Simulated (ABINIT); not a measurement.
# MnAu (P4/mmm) in ABINIT: a series of runs, part 2 of 2

ABINIT 10.8.3 (patched build). The steps go on from the part before.

## (3) Single point, PBE, collinear spin, ferromagnetic start

The input, run.abi:

```
# Pseudopotentials
pp_dirpath "./"
pseudos "Au.GGA_PBE-JTH.xml, Mn.GGA_PBE-JTH.xml"

# Structure
acell 3.188725 3.188725 3.309863 Angstrom
rprim
     1.0000000000     0.0000000000     0.0000000000
     0.0000000000     1.0000000000     0.0000000000
     0.0000000000     0.0000000000     1.0000000000
ntypat 2
znucl 79 25
natom 2
typat 1 2
xred
     0.0000000000     0.0000000000     0.0000000000
     0.5000000000     0.5000000000     0.5000000000

# Plane-wave basis
ecut 707.496042 eV
pawecutdg 48.0
pawxcdev 0

# k points
kptopt 1
ngkpt 8 8 8
nshiftk 1
shiftk 0.0 0.0 0.0

# Exchange and correlation
ixc 11

# Bands and occupations
nband 18
occopt 7
tsmear 0.00734986

# Spin
nsppol 2
spinat
     0.0000000000     0.0000000000     0.0000000000
     0.0000000000     0.0000000000     4.0000000000

# SCF cycle
nstep 100
tolvrs 1.0e-9

# Output
iomode 3
prtwf 0
prtden 0
prteig 0
prtebands 0
enunit 2
```

Potentials or basis: JTH PAW PBE v2.0.

Launch:

```bash
abinit run.abi > log 2>&1
```

run.abo:

```text
.Version 10.8.3 of ABINIT
 Symmetries : space group P4/m m m (#123); Bravais tP (primitive tetrag.)
================================================================================
 Values of the parameters that define the memory need of the present run
     intxc =       0    ionmov =       0      iscf =      17    lmnmax =      18
     lnmax =       6     mgfft =      30  mpssoang =       3    mqgrid =    3001
     natom =       2  nloc_mem =       2    nspden =       2   nspinor =       1
    nsppol =       2      nsym =      16    n1xccc =       1    ntypat =       2
    occopt =       7   xclevel =       2
       mpw =        1458          nfft =       27000          nkpt =          75
 PAW method is used; the additional fine FFT grid is defined by:
   mgfftf=        40    nfftf =     64000
================================================================================
================================================================================

--------------------------------------------------------------------------------
------------- Echo of variables that govern the present computation ------------
--------------------------------------------------------------------------------
 -outvars: echo values of preprocessed input variables --------
            acell      6.0258169408E+00  6.0258169408E+00  6.2547345843E+00 Bohr
              amu      1.96966540E+02  5.49380500E+01
             ecut      2.60000000E+01 Hartree
           enunit           2
                       outvar_i_n : Printing only first  50 k-points.
              ixc          11
                       outvar_i_n : Printing only first  50 k-points.
         kptrlatt        8    0    0      0    8    0      0    0    8
[... 408 lines left out ...]
Ewald energy        : -1.02135849021515E+02
psp_core            :  7.44609425456679E+00
xc_dc               : -2.75719641992325E+01
PAW spherical_terms : -4.75027359203384E+00
internal            : -1.38975893113535E+02
'-kT*entropy'       : -8.65457343199226E-04
total_energy_dc     : -1.38976758570878E+02
total_energy_dc_eV  : -3.78175025668661E+03
...

--- !EnergyTermsWithPAWCore
iteration_state     : {dtset: 1, }
comment             : 'Components of total free energy, including PAW core contributions'
Total energy        : -2.01706297226326E+04
Total energy DC     : -2.01706297042846E+04
Total energy (eV)   : -5.48870796207220E+05
Total energy DC (eV): -5.48870795707947E+05
...

 Cartesian components of stress tensor (hartree/bohr^3)
  sigma(1 1)=  3.57637010E-05  sigma(3 2)=  0.00000000E+00
  sigma(2 2)=  3.57637010E-05  sigma(3 1)=  0.00000000E+00
  sigma(3 3)=  5.45839891E-05  sigma(2 1)=  0.00000000E+00

-Cartesian components of stress tensor (GPa)         [Pressure= -1.2368E+00 GPa]
- sigma(1 1)=  1.05220441E+00  sigma(3 2)=  0.00000000E+00
- sigma(2 2)=  1.05220441E+00  sigma(3 1)=  0.00000000E+00
- sigma(3 3)=  1.60591640E+00  sigma(2 1)=  0.00000000E+00

== END DATASET(S) ==============================================================
================================================================================

 -outvars: echo values of variables after computation  --------
            acell      6.0258169408E+00  6.0258169408E+00  6.2547345843E+00 Bohr
           etotal     -1.3897675857E+02
            fcart     -0.0000000000E+00 -0.0000000000E+00 -0.0000000000E+00
                      -0.0000000000E+00 -0.0000000000E+00 -0.0000000000E+00
           strten      3.5763701042E-05  3.5763701042E-05  5.4583989105E-05
                       0.0000000000E+00  0.0000000000E+00  0.0000000000E+00
           xangst      0.0000000000E+00  0.0000000000E+00  0.0000000000E+00
                       1.5943625000E+00  1.5943625000E+00  1.6549315000E+00
             xred      0.0000000000E+00  0.0000000000E+00  0.0000000000E+00
                       5.0000000000E-01  5.0000000000E-01  5.0000000000E-01
 Calculation completed.
```

Hardware: 1 thread of Arm Neoverse V2, shared host.

What came out:

```yaml
Free_energy: -3781.7503 eV
Pressure: -1.2 GPa
Band_gap_on_the_k_mesh: none (metal or under the smearing width)
Net_moment: 4.12 μB per cell
Site_moments: Au +0.07; Mn +3.81 μB
Valence_electrons_inside_the_program's_atomic_spheres: Au 9.53; Mn 13.02
```

Levels at points of the mesh, in eV from the Fermi level:
Spin up:
```
           k point  band 11  band 12  band 13  band 14  band 15  band 16  band 17  band 18
(0.00, 0.00, 0.00)    -2.51    -2.35    -1.59    -1.55    -1.55     5.42     6.51     6.51
(0.50, 0.00, 0.00)    -3.36    -2.78    -2.66    -2.22    -2.07    -1.25    11.38    11.95
(0.50, 0.50, 0.00)    -2.22    -1.92    -1.32    -1.32    -0.74    -0.74     2.53     5.07
(0.00, 0.00, 0.50)    -3.41    -2.65    -2.65    -2.52    -2.17    -1.53    12.06    12.06
(0.50, 0.00, 0.50)    -2.40    -1.99    -1.36    -1.35    -0.95    -0.95     2.23     4.71
(0.50, 0.50, 0.50)    -3.10    -2.93    -2.00    -1.91     3.09     5.35     5.35     5.38
```
Spin down:
| k point | band 7 | band 8 | band 9 | band 10 | band 11 | band 12 | band 13 | band 14 | band 15 | band 16 |
| --- | --- | --- | --- | --- | --- | --- | --- | --- | --- | --- |
| (0.00, 0.00, 0.00) | -5.84 | -3.98 | -3.98 | -3.84 | 0.79 | 0.95 | 1.83 | 1.83 | 1.83 | 5.89 |
| (0.50, 0.00, 0.00) | -4.60 | -4.43 | -3.83 | -3.71 | -1.99 | 0.11 | 0.47 | 0.67 | 1.42 | 2.48 |
| (0.50, 0.50, 0.00) | -4.85 | -4.85 | -2.91 | -1.29 | -0.38 | -0.38 | 1.34 | 1.85 | 1.85 | 2.22 |
| (0.00, 0.00, 0.50) | -4.38 | -4.38 | -4.05 | -3.63 | -2.44 | 0.04 | 0.69 | 0.69 | 1.49 | 2.22 |
| (0.50, 0.00, 0.50) | -4.67 | -4.61 | -3.07 | -1.58 | -0.62 | -0.60 | 1.10 | 1.83 | 1.87 | 2.14 |
| (0.50, 0.50, 0.50) | -5.56 | -3.04 | -2.88 | -1.23 | -1.15 | -1.15 | 2.15 | 2.25 | 3.01 | 6.68 |

Spin-orbit coupling is left out, which matters for the levels of Au.
